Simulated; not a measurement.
A 4-atom cell of ZnCdSe2 (R3m) from a materials database was relaxed with 3 functionals in a plane-wave code, cell and atoms free, the symmetry of the start kept (meshes: PBE 6×6×6, r2SCAN 6×6×6, PBEsol 6×6×6). Spin-unpolarised throughout; all numbers are computed.

The PBE result:
```
Zn Cd Se
1.0
     2.10459    1.21508    6.92587
    -2.10459    1.21508    6.92587
     0.00000   -2.43017    6.92587
Zn Cd Se
1 1 2
Direct
  0.49964 0.49964 0.49964
  0.00156 0.00156 0.00156
  0.13010 0.13010 0.13010
  0.61870 0.61870 0.61870
```

It is trigonal, R3m (No. 160); a = 4.209 Å, c = 20.778 Å in the conventional setting, 26.57 Å³ an atom. Zn has 4 Se at 2.47–2.54 Å; Cd has 4 Se at 2.64–2.67 Å; Se has 3 Zn at 2.54 Å and 1 Cd at 2.67 Å; Se has 1 Zn at 2.47 Å and 3 Cd at 2.64 Å.

Question: Order the functionals by the relaxed volume, smallest first.
A. PBEsol
B. r2SCAN
C. PBE

Answer: A (25.15 Å³/atom), B (25.70 Å³/atom), C (26.57 Å³/atom).

Question: What lattice does r2SCAN give?

Answer: a = 4.159 Å, c = 20.590 Å; the volume differs by -3.3 % from PBE's. Zn is surrounded by 4 Se at 2.44–2.51 Å; Cd is surrounded by 4 Se at 2.61–2.64 Å; Se is surrounded by 3 Zn at 2.51 Å and 1 Cd at 2.64 Å (further sites aren't listed).

Question: How does the cell change with PBEsol?

Answer: a = 4.132 Å, c = 20.418 Å; the volume differs by -5.3 % from PBE's. Zn has 4 Se at 2.43–2.49 Å; Cd has 4 Se at 2.59–2.62 Å; Se has 3 Zn at 2.49 Å and 1 Cd at 2.62 Å (further sites aren't listed).

Question: Held at the r2SCAN cell, what mean stress does PBE find, and does its sign point to its own minimum?

Answer: Yes. PBE +1.75 GPa, and its relaxed volume is +3.4 % from r2SCAN's. Compression counts positive, so a positive stress asks for a larger cell.

Wall-clock times with 4 atoms in the input: PBE band structure, 15 s; PBE relaxation, 20 s; PBEsol relaxation, 24 s; r2SCAN relaxation, 72 s. They ran on 2 threads of Arm Neoverse V2. Launch command: `dft run input.yaml --threads 2 --pin off --max-ram 2211MiB --backend cpu --events-out ev --progress --plain --runs-dir out`. Each time covers all that its run computed. The hosts were shared, and the program was a development build.
